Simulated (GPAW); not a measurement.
# MgSe (F-43m) in GPAW: reference runs

Aim: a first look at MgSe with PBE, on the cell as given and on a disturbed one.

Everything below comes from runs of GPAW 26.7.0. Logs are shortened: lines on timing, memory, paths and dates and some standing lists are left out, and cuts for length are marked. The log counts tension as positive stress, the text compression.

### Step 1. Starting point

It takes space group F-43m (No. 216, cubic). Conventional cell: a = 5.938 Å, b = 5.938 Å, c = 5.938 Å, α = 90.00°, β = 90.00°, γ = 90.00°. Se (site symmetry -43m) is surrounded by 4 Mg at 2.57 Å. Mg (site symmetry -43m) has 4 Se at 2.57 Å as nearest neighbours.

The cell comes from a database or a generator and needn't be the stable form of this composition.

### Step 2. Single point, PBE

File run.py:

```python
from ase import Atoms
from ase.dft.bandgap import bandgap
from ase.io import write
from ase.units import GPa
from gpaw import GPAW, PW

atoms = Atoms(['Se', 'Mg'],
              cell=[[0.0, 2.9689276942, 2.9689276942],
                    [2.9689276942, 0.0, 2.9689276942],
                    [2.9689276942, 2.9689276942, 0.0]],
              scaled_positions=[[0.75, 0.75, 0.75],
                                [0.0, 0.0, 0.0]],
              pbc=True)

calc = GPAW(mode=PW(800),
            xc='PBE',
            kpts={'size': (8, 8, 8), 'gamma': True},
            occupations={'name': 'fermi-dirac', 'width': 0.05},
            nbands=16,
            convergence={'density': 1e-05, 'energy': 1e-05},
            maxiter=150,
            txt='gpaw.txt')
atoms.calc = calc
energy = atoms.get_potential_energy()
forces = atoms.get_forces()
stress = atoms.get_stress()
calc.write('gs.gpw')
write('result.traj', atoms)
print(f'Energy: {energy:.6f} eV')
print('Forces (eV/A):')
print(forces.round(4))
print('Stress (GPa):', (stress / GPa).round(3))
print('Fermi level:', round(calc.get_fermi_level(), 4), 'eV')
print(f'Gap: {bandgap(calc)[0]:.4f} eV, direct: {bandgap(calc, direct=True)[0]:.4f} eV')
```

Potentials or basis: GPAW PAW data sets (gpaw-data 1.2.1), pw.

The run is started by

```bash
> OMP_NUM_THREADS=1 python run.py
```

gpaw.txt:

```text
__  _  _
 | _ |_)|_||  |
 |__||  | ||/\| - 26.7.0

Input parameters:
  mode=PW(ecut=800.0),
  convergence={'density': 1e-05, 'energy': 1e-05},
  kpts=MonkhorstPack(size=(8, 8, 8), gamma=True),
  maxiter=150,
  nbands=16,
  occupations=Occupations(name='fermi-dirac', width=0.05),
  xc=XC(name='PBE')

Diagonalizing LCAO Hamiltonian
Converting LCAO to pw mode

                     Se

       Mg

Atoms  # Å, Bohr magnetons
|   | symbol |        x |        y |        z |    initial magnetic moments |
|---|--------|----------|----------|----------|-----------------------------|
| 0 |     Se | 4.453392 | 4.453392 | 4.453392 | ( 0.0000,  0.0000,  0.0000) |
| 1 |     Mg | 0.000000 | 0.000000 | 0.000000 | ( 0.0000,  0.0000,  0.0000) |

Unit cell  # Å
| periodic |        x |        y |        z |  lengths |    angles |
|----------|----------|----------|----------|----------|-----------|
|      yes | 0.000000 | 2.968928 | 2.968928 | 4.198698 | 60.000000 |
|      yes | 2.968928 | 0.000000 | 2.968928 | 4.198698 | 60.000000 |
|      yes | 2.968928 | 2.968928 | 0.000000 | 4.198698 | 60.000000 |

Number of symmetries: 24
Symmetry operations  # r_c * U_cc + t_c -> r_c
|    | kind |            matrix            |
|----|------|------------------------------|
|  0 |  E   |  1, 0, 0,  0, 1, 0,  0, 0, 1 |
|  1 |  σ   |  1, 0, 0,  0, 0, 1,  0, 1, 0 |
|  2 |  σ   |  1, 0,-1,  0, 1,-1,  0, 0,-1 |
|  3 |  C3  |  1, 0,-1,  0, 0,-1,  0, 1,-1 |
|  4 |  C3  |  1,-1, 0,  0,-1, 1,  0,-1, 0 |
|  5 |  σ   |  1,-1, 0,  0,-1, 0,  0,-1, 1 |
|  6 |  σ   |  0, 1, 0,  1, 0, 0,  0, 0, 1 |
|  7 |  C3  |  0, 1, 0,  0, 0, 1,  1, 0, 0 |
|  8 |  C2  |  0, 1,-1,  1, 0,-1,  0, 0,-1 |
|  9 |  S4  |  0, 1,-1,  0, 0,-1,  1, 0,-1 |
| 10 |  C3  |  0, 0, 1,  1, 0, 0,  0, 1, 0 |
| 11 |  σ   |  0, 0, 1,  0, 1, 0,  1, 0, 0 |
| 12 |  S4  |  0, 0,-1,  1, 0,-1,  0, 1,-1 |
| 13 |  C3  |  0, 0,-1,  0, 1,-1,  1, 0,-1 |
| 14 |  S4  |  0,-1, 1,  1,-1, 0,  0,-1, 0 |
| 15 |  C2  |  0,-1, 1,  0,-1, 0,  1,-1, 0 |
| 16 |  C3  |  0,-1, 0,  1,-1, 0,  0,-1, 1 |
| 17 |  S4  |  0,-1, 0,  0,-1, 1,  1,-1, 0 |
| 18 |  S4  | -1, 1, 0, -1, 0, 1, -1, 0, 0 |
| 19 |  C3  | -1, 1, 0, -1, 0, 0, -1, 0, 1 |
| 20 |  C3  | -1, 0, 1, -1, 1, 0, -1, 0, 0 |
| 21 |  S4  | -1, 0, 1, -1, 0, 0, -1, 1, 0 |
| 22 |  σ   | -1, 0, 0, -1, 1, 0, -1, 0, 1 |
| 23 |  C2  | -1, 0, 0, -1, 0, 1, -1, 1, 0 |

BZ-sampling:
  Number of BZ points: 512
  Number of IBZ points: 29

  Monkhorst-Pack size: [8, 8, 8]
  Monkhorst-Pack shift: [0.0625, 0.0625, 0.0625]

K-points  # in reciprocal-cell coordinates
|     |                                coordinates |     weight |
|-----|--------------------------------------------|------------|
|   0 | (  0.00000000,   0.00000000,   0.00000000) | 0.00195312 |
|   1 | (  0.12500000,   0.12500000,   0.00000000) | 0.01171875 |
|   2 | (  0.12500000,   0.12500000,   0.12500000) | 0.01562500 |
|   3 | (  0.25000000,   0.12500000,   0.12500000) | 0.02343750 |
|   4 | (  0.25000000,   0.25000000,   0.00000000) | 0.01171875 |
|   5 | (  0.25000000,   0.25000000,   0.12500000) | 0.04687500 |
|   6 | (  0.25000000,   0.25000000,   0.25000000) | 0.01562500 |
|   7 | (  0.37500000,   0.25000000,  -0.37500000) | 0.04687500 |
|   8 | (  0.37500000,   0.25000000,   0.12500000) | 0.04687500 |
|   9 | (  0.37500000,   0.25000000,   0.25000000) | 0.04687500 |
| ... |                                            |            |
|  28 | (  0.50000000,   0.50000000,   0.50000000) | 0.00781250 |

Plane wave coefficients: 2733
Cutoff: 800.0 eV

Spin-components: 1 (collinear spins)
Bands:           16
Projectors:      10
Spin-degeneracy: 2
Datatype:        complex128

Density:
  Valence electrons: 16.0
  Components: 1
  Grid points: [28 28 28]
  Charge: 0.0  # |e|

Potential:
  Grid points: [28 28 28]

species:
  Se:
    name:    Selenium
    Z:       34.0
    valence: 6
    core:    28
    charge:  0.0  # [|e|]
    compensation charges:
      type: gauss
      rc: 0.27  # [Å]
      lmax: 2
    cutoffs:
      filter: 1.77  # [Å]
      core: 2.67  # [Å]
    projectors
    | kind |    occ | energy [eV] | rcut [Å] |
    |------|--------|-------------|----------|
    |   4s |  2.000 |     -17.277 |    0.847 |
    |   4p |  4.000 |      -6.512 |    1.005 |
    |    s |        |       9.935 |    0.847 |
    |    p |        |      20.699 |    1.005 |
    |    d |        |       0.000 |    0.847 |

    Using partial waves for Se as LCAO basis

  Mg:
    name:    Magnesium
    Z:       12.0
    valence: 10
    core:    2
    charge:  0.0  # [|e|]
    compensation charges:
      type: gauss
      rc: 0.33  # [Å]
      lmax: 2
    cutoffs:
      filter: 1.86  # [Å]
      core: 0.54  # [Å]
    projectors
    | kind |    occ | energy [eV] | rcut [Å] |
    |------|--------|-------------|----------|
    |   2s |  2.000 |     -79.840 |    1.090 |
    |   3s |  2.000 |      -4.705 |    1.090 |
    |   2p |  6.000 |     -46.613 |    1.085 |
    |   3p |  0.000 |      -1.330 |    1.085 |
    |    d |        |       0.000 |    1.037 |

    Using partial waves for Mg as LCAO basis

Reference energy: -71553.177019  # eV

eigensolver:
  PPCG
  Converge bands: occupied
  niter=2

density mixing:
  MSR1-Mixer
  Pratt-step length: 0.05
  Maximum mixing coefficient: 0.75
  Old densities: 10
  SVD Regularization: 0.005
  Good broyden scale: 1.0
  Trust region scale: 1.0
  Backstep threshold: 4.0
  History deletion threshold: 6.0
  Fourier metric: weight=20.0, sigma=0.015

occupation numbers:
  Fermi-Dirac:
    width: 0.0500  # eV

poisson solver:
  ecut: 6400.0  # eV

xc functional:
  name: PBE with 2 nearest neighbor stencil

convergence criteria:
- Maximum integral of absolute [dens]ity change: 1e-05 electrons / valence electron
- Maximum [total energy] change in last 3 cyles: 1e-05 eV / valence electron
- Maximum integral of absolute [eigenst]ate change: 4e-08 eV^2 / valence electron
maximum number of iterations: 150

SCF iterations
|iter     | |      energy | eigst |  dens |
|---------|-|-------------|-------|-------|
|iter:   1| |   -7.871265 | -0.00 |       |
|iter:   2| |   -7.817581 | -1.82 | -1.11 |
|iter:   3| |   -7.611204 | -1.61 | -1.15 |
|iter:   4| |   -7.618035 | -3.26 | -1.77 |
|iter:   5| |   -7.619579 | -3.68 | -2.21 |
|iter:   6| |   -7.619599 | -5.46 | -3.28 |
|iter:   7| |   -7.619603c| -6.43 | -3.69 |
|iter:   8| |   -7.619603c| -7.79c| -4.90 |
|iter:   9| |   -7.619603c| -8.44c| -5.42c|

Converged in 9 steps
Energy contributions relative to reference atoms: (reference = -71553.177019)

Energy contributions:
  Kinetic:          10.321663
  Coulomb:          -9.205008
  Zero:             -0.045432
  External:          0.000000
  Xc:               -8.690827
  Entropy:          -0.000000
  Spinorbit:         0.000000
  ----------------------------
  Free energy:      -7.619603
  Extrapolated:     -7.619603

dipole moment: (-5.355945, -5.355945, -5.355945)  # |e|*Ang

Fermi level: 3.027
Eigenvalues  # (at kpt = [0.000, 0.000, 0.000])
| band index |      eig [eV] | occ [0-2] |
|------------|---------------|-----------|
|          0 |       -72.442 |     2.000 |
|          1 |       -39.221 |     2.000 |
|          2 |       -39.221 |     2.000 |
|          3 |       -39.221 |     2.000 |
|          4 |        -9.569 |     2.000 |
|          5 |         2.036 |     2.000 |
[... 8 lines left out ...]
|         14 |        13.791 |     0.000 |
|         15 |        14.613 |     0.000 |

Gap: 2.677 eV
Transition (v -> c):
  (s=0, k=0, n=7, [0.00, 0.00, 0.00]) -> (s=0, k=0, n=8, [0.00, 0.00, 0.00])
No difference between direct/indirect transitions

Forces  # eV/Ang
|       x |        y |       z |
|---------|----------|---------|
| 0.00000 | -0.00000 | 0.00000 |  # Se   0
| 0.00000 |  0.00000 | 0.00000 |  # Mg   1

Stress tensor  # eV/Ang^3
|         x |         y |         z |
|-----------|-----------|-----------|
| -0.008520 |  0.000000 |  0.000000 |
|  0.000000 | -0.008520 |  0.000000 |
|  0.000000 |  0.000000 | -0.008520 |

# Writing to gs.gpw (mode='')
```

Run time: 26 s. Hardware: 1 thread of Intel Xeon Platinum 8375C at 2.90GHz (Ice Lake), shared host; peak memory 0.19 GiB.

What came out:

```yaml
Free_energy: -7.6196 eV
Pressure: 1.4 GPa
Band_gap_on_the_k_mesh: 2.68 eV, direct
```

### Step 3. Single point, PBE (atoms moved at random, drawn with an rms of 0.05 Å)

Edit run.py of step 2 so:

```diff
@@ -1,4 +1,3 @@
-from ase import Atoms
 from ase.dft.bandgap import bandgap
-from ase.io import write
+from ase.io import read, write
 from ase.units import GPa
@@ -6,9 +5,3 @@
 
-atoms = Atoms(['Se', 'Mg'],
-              cell=[[0.0, 2.9689276942, 2.9689276942],
-                    [2.9689276942, 0.0, 2.9689276942],
-                    [2.9689276942, 2.9689276942, 0.0]],
-              scaled_positions=[[0.75, 0.75, 0.75],
-                                [0.0, 0.0, 0.0]],
-              pbc=True)
+atoms = read('POSCAR')
```

File POSCAR:

```
MgSe
1.0
    0.0000000000      2.9689276942      2.9689276942
    2.9689276942      0.0000000000      2.9689276942
    2.9689276942      2.9689276942      0.0000000000
Se Mg
1 1
Direct
    0.7443620000      0.7513440000      0.7508200000
   -0.0042110000      0.0054250000      0.0075020000
```

Potentials or basis: GPAW PAW data sets (gpaw-data 1.2.1), pw.

The run is started by

```bash
> OMP_NUM_THREADS=1 python run.py
```

gpaw.txt:

```text
__  _  _
 | _ |_)|_||  |
 |__||  | ||/\| - 26.7.0

Input parameters:
  mode=PW(ecut=800.0),
  convergence={'density': 1e-05, 'energy': 1e-05},
  kpts=MonkhorstPack(size=(8, 8, 8), gamma=True),
  maxiter=150,
  nbands=16,
  occupations=Occupations(name='fermi-dirac', width=0.05),
  xc=XC(name='PBE')

Diagonalizing LCAO Hamiltonian
Converting LCAO to pw mode

                     Se

       Mg

Atoms  # Å, Bohr magnetons
|   | symbol |        x |        y |        z |    initial magnetic moments |
|---|--------|----------|----------|----------|-----------------------------|
| 0 |     Se | 4.459816 | 4.439087 | 4.440643 | ( 0.0000,  0.0000,  0.0000) |
| 1 |     Mg | 0.038379 | 0.009771 | 0.003604 | ( 0.0000,  0.0000,  0.0000) |

Unit cell  # Å
| periodic |        x |        y |        z |  lengths |    angles |
|----------|----------|----------|----------|----------|-----------|
|      yes | 0.000000 | 2.968928 | 2.968928 | 4.198698 | 60.000000 |
|      yes | 2.968928 | 0.000000 | 2.968928 | 4.198698 | 60.000000 |
|      yes | 2.968928 | 2.968928 | 0.000000 | 4.198698 | 60.000000 |

Number of symmetries: 1
Symmetry operations  # r_c * U_cc + t_c -> r_c
|   | kind |            matrix            |
|---|------|------------------------------|
| 0 |  E   |  1, 0, 0,  0, 1, 0,  0, 0, 1 |

BZ-sampling:
  Number of BZ points: 512
  Number of IBZ points: 260

  Monkhorst-Pack size: [8, 8, 8]
  Monkhorst-Pack shift: [0.0625, 0.0625, 0.0625]

K-points  # in reciprocal-cell coordinates
|     |                                coordinates |     weight |
|-----|--------------------------------------------|------------|
|   0 | (  0.00000000,   0.00000000,   0.00000000) | 0.00195312 |
|   1 | (  0.00000000,   0.00000000,   0.12500000) | 0.00390625 |
|   2 | (  0.00000000,   0.00000000,   0.25000000) | 0.00390625 |
|   3 | (  0.00000000,   0.00000000,   0.37500000) | 0.00390625 |
|   4 | (  0.00000000,   0.00000000,   0.50000000) | 0.00195312 |
|   5 | (  0.00000000,   0.12500000,  -0.37500000) | 0.00390625 |
|   6 | (  0.00000000,   0.12500000,  -0.25000000) | 0.00390625 |
|   7 | (  0.00000000,   0.12500000,  -0.12500000) | 0.00390625 |
|   8 | (  0.00000000,   0.12500000,   0.00000000) | 0.00390625 |
|   9 | (  0.00000000,   0.12500000,   0.12500000) | 0.00390625 |
| ... |                                            |            |
| 259 | (  0.50000000,   0.50000000,   0.50000000) | 0.00195312 |

Plane wave coefficients: 2733
Cutoff: 800.0 eV

Spin-components: 1 (collinear spins)
Bands:           16
Projectors:      10
Spin-degeneracy: 2
Datatype:        complex128

Density:
  Valence electrons: 16.0
  Components: 1
  Grid points: [28 28 28]
  Charge: 0.0  # |e|

Potential:
  Grid points: [28 28 28]

species:
  Se:
    name:    Selenium
    Z:       34.0
    valence: 6
    core:    28
    charge:  0.0  # [|e|]
    compensation charges:
      type: gauss
      rc: 0.27  # [Å]
      lmax: 2
    cutoffs:
      filter: 1.77  # [Å]
      core: 2.67  # [Å]
    projectors
    | kind |    occ | energy [eV] | rcut [Å] |
    |------|--------|-------------|----------|
    |   4s |  2.000 |     -17.277 |    0.847 |
    |   4p |  4.000 |      -6.512 |    1.005 |
    |    s |        |       9.935 |    0.847 |
    |    p |        |      20.699 |    1.005 |
    |    d |        |       0.000 |    0.847 |

    Using partial waves for Se as LCAO basis

  Mg:
    name:    Magnesium
    Z:       12.0
    valence: 10
    core:    2
    charge:  0.0  # [|e|]
    compensation charges:
      type: gauss
      rc: 0.33  # [Å]
      lmax: 2
    cutoffs:
      filter: 1.86  # [Å]
      core: 0.54  # [Å]
    projectors
    | kind |    occ | energy [eV] | rcut [Å] |
    |------|--------|-------------|----------|
    |   2s |  2.000 |     -79.840 |    1.090 |
    |   3s |  2.000 |      -4.705 |    1.090 |
    |   2p |  6.000 |     -46.613 |    1.085 |
    |   3p |  0.000 |      -1.330 |    1.085 |
    |    d |        |       0.000 |    1.037 |

    Using partial waves for Mg as LCAO basis

Reference energy: -71553.177019  # eV

eigensolver:
  PPCG
  Converge bands: occupied
  niter=2

density mixing:
  MSR1-Mixer
  Pratt-step length: 0.05
  Maximum mixing coefficient: 0.75
  Old densities: 10
  SVD Regularization: 0.005
  Good broyden scale: 1.0
  Trust region scale: 1.0
  Backstep threshold: 4.0
  History deletion threshold: 6.0
  Fourier metric: weight=20.0, sigma=0.015

occupation numbers:
  Fermi-Dirac:
    width: 0.0500  # eV

poisson solver:
  ecut: 6400.0  # eV

xc functional:
  name: PBE with 2 nearest neighbor stencil

convergence criteria:
- Maximum integral of absolute [dens]ity change: 1e-05 electrons / valence electron
- Maximum [total energy] change in last 3 cyles: 1e-05 eV / valence electron
- Maximum integral of absolute [eigenst]ate change: 4e-08 eV^2 / valence electron
maximum number of iterations: 150

SCF iterations
|iter     | |      energy | eigst |  dens |
|---------|-|-------------|-------|-------|
|iter:   1| |   -7.867374 | -0.00 |       |
|iter:   2| |   -7.813564 | -1.81 | -1.11 |
|iter:   3| |   -7.606638 | -1.61 | -1.15 |
|iter:   4| |   -7.613458 | -3.21 | -1.77 |
|iter:   5| |   -7.614999 | -3.66 | -2.21 |
|iter:   6| |   -7.615020 | -5.44 | -3.28 |
|iter:   7| |   -7.615024c| -6.42 | -3.69 |
|iter:   8| |   -7.615024c| -7.78c| -4.90 |
|iter:   9| |   -7.615024c| -8.46c| -5.43c|

Converged in 9 steps
Energy contributions relative to reference atoms: (reference = -71553.177019)

Energy contributions:
  Kinetic:          10.362093
  Coulomb:          -9.236605
  Zero:             -0.045476
  External:          0.000000
  Xc:               -8.695036
  Entropy:          -0.000000
  Spinorbit:         0.000000
  ----------------------------
  Free energy:      -7.615024
  Extrapolated:     -7.615024

dipole moment: (-5.119989, 3.145746, 3.123956)  # |e|*Ang

Fermi level: 3.057
Eigenvalues  # (at kpt = [0.000, 0.000, 0.000])
| band index |      eig [eV] | occ [0-2] |
|------------|---------------|-----------|
|          0 |       -72.443 |     2.000 |
|          1 |       -39.225 |     2.000 |
|          2 |       -39.221 |     2.000 |
|          3 |       -39.220 |     2.000 |
|          4 |        -9.569 |     2.000 |
|          5 |         1.993 |     2.000 |
[... 8 lines left out ...]
|         14 |        13.786 |     0.000 |
|         15 |        14.542 |     0.000 |

Gap: 2.615 eV
Transition (v -> c):
  (s=0, k=0, n=7, [0.00, 0.00, 0.00]) -> (s=0, k=0, n=8, [0.00, 0.00, 0.00])
No difference between direct/indirect transitions

Forces  # eV/Ang
|        x |        y |        z |
|----------|----------|----------|
|  0.15734 |  0.11489 |  0.07111 |  # Se   0
| -0.15733 | -0.11489 | -0.07111 |  # Mg   1

Stress tensor  # eV/Ang^3
|         x |         y |         z |
|-----------|-----------|-----------|
| -0.008659 |  0.001664 |  0.002616 |
|  0.001664 | -0.008734 |  0.003552 |
|  0.002616 |  0.003552 | -0.008788 |

# Writing to gs.gpw (mode='')
```

Wall time 2.6 min (1 thread of Intel Xeon Platinum 8375C at 2.90GHz (Ice Lake), shared host); peak memory 0.48 GiB.

Results:

| Property | Result |
| --- | --- |
| Free energy | -7.6150 eV |
| Pressure | 1.4 GPa |
| Largest force | 0.207 eV/Å |
| Band gap on the k mesh | 2.61 eV, direct |

Forces in eV/Å, atoms in the order of the input:
```
Se   0.157  0.115  0.071
Mg  -0.157 -0.115 -0.071
```

Stress tensor (GPa, compression positive):
```
 1.39 -0.27 -0.42
-0.27  1.40 -0.57
-0.42 -0.57  1.41
```
